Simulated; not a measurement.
Te2Mo:

```
CELL_PARAMETERS angstrom
3.51820 0.00000 0.00000
-1.75910 3.04685 0.00000
0.00000 0.00000 13.97360
ATOMIC_POSITIONS crystal
Te 0.66667 0.33333 0.37900
Te 0.33333 0.66667 0.87900
Te 0.66667 0.33333 0.12100
Te 0.33333 0.66667 0.62100
Mo 0.66667 0.33333 0.75000
Mo 0.33333 0.66667 0.25000
```

* Program: an electronic-structure code
* Task: relaxation of cell and atoms
* Functional: revPBE
* Potentials or basis: built-in PAW
* Cutoff: 420 eV (not typed: the program's choice for these potentials)
* k mesh: 7 × 7 × 2
* Occupations: fermi-dirac, width 0.05 eV
* Spin: no spin polarisation

At the start: volume 24.96 Å³/atom.

Task: How do energy, volume and symmetry change on relaxing?

Result: It ends after 27 steps and the volume is 38.98 Å³/atom (+56.1 %); space group P6_3/mmc (No. 194, to 0.05 Å).

The path:
| step | energy change (eV) | largest force (eV/Å) | volume (Å³) |
| --- | --- | --- | --- |
| 1 | 0.0000 | 0.2347 | 149.79 |
| 2 | -0.0690 | 0.4001 | 170.98 |
| 3 | -0.1864 | 0.0424 | 168.14 |
| 4 | -0.2129 | 0.0538 | 170.78 |
| 5 | -0.2263 | 0.0791 | 175.89 |
| 6 | -0.2302 | 0.0118 | 179.50 |
| 7 | -0.2305 | 0.0026 | 179.56 |
| 8 | -0.2500 | 0.0023 | 179.56 |
| 9 | -0.2622 | 0.0119 | 184.02 |
| 10 | -0.2754 | 0.0894 | 191.78 |
| 11 | -0.2837 | 0.0023 | 199.36 |
| 12 | -0.2832 | 0.0380 | 202.66 |
| 13 | -0.2838 | 0.0007 | 201.57 |
| 14 | -0.2906 | 0.0005 | 201.57 |
| 15 | -0.2933 | 0.0017 | 206.40 |
| 16 | -0.2948 | 0.0522 | 214.09 |
| 17 | -0.2951 | 0.0306 | 217.94 |
| 18 | -0.2948 | 0.0108 | 220.65 |
| 19 | -0.2952 | 0.0050 | 219.40 |
| 20 | -0.2951 | 0.0057 | 219.79 |
| 21 | -0.2982 | 0.0054 | 219.79 |
| 22 | -0.2982 | 0.0003 | 220.80 |
| 23 | -0.2976 | 0.0226 | 228.36 |
| 24 | -0.2975 | 0.0161 | 230.49 |
| 25 | -0.2972 | 0.0005 | 233.03 |
| 26 | -0.2971 | 0.0008 | 233.88 |
| 27 | -0.2989 | 0.0010 | 233.88 |

Final structure:
```
CELL_PARAMETERS angstrom
3.58110 0.00000 0.00000
-1.79055 3.10132 0.00000
0.00000 0.00000 21.05836
ATOMIC_POSITIONS crystal
Te 0.66667 0.33333 0.33585
Te 0.33333 0.66667 0.83585
Te 0.66667 0.33333 0.16415
Te 0.33333 0.66667 0.66415
Mo 0.66667 0.33333 0.75000
Mo 0.33333 0.66667 0.25000
```

Caveat: the volume moved by over 15 %; the plane-wave basis is chosen anew once the cell has moved, so the energies of steps on either side of that aren't comparable; this functional lacks dispersion, which binds the layers, so the pressure and a relaxed spacing across them are unreliable, and here the layers came unbound; the PAW data sets come from PBE, with cores solved anew for the run's functional, which leaves a small shift of forces and pressure.

Time and hardware: the revPBE cell relaxation behind this (6 atoms in its input) took 2.4 min on 2 threads of Arm Neoverse V2, with a peak memory of 0.6 GiB. Command: `dft run input.yaml --threads 2 --pin off --max-ram 5632MiB --backend cpu --events-out ev --progress --plain --runs-dir out`. The host was shared with other jobs. The program was a development build.
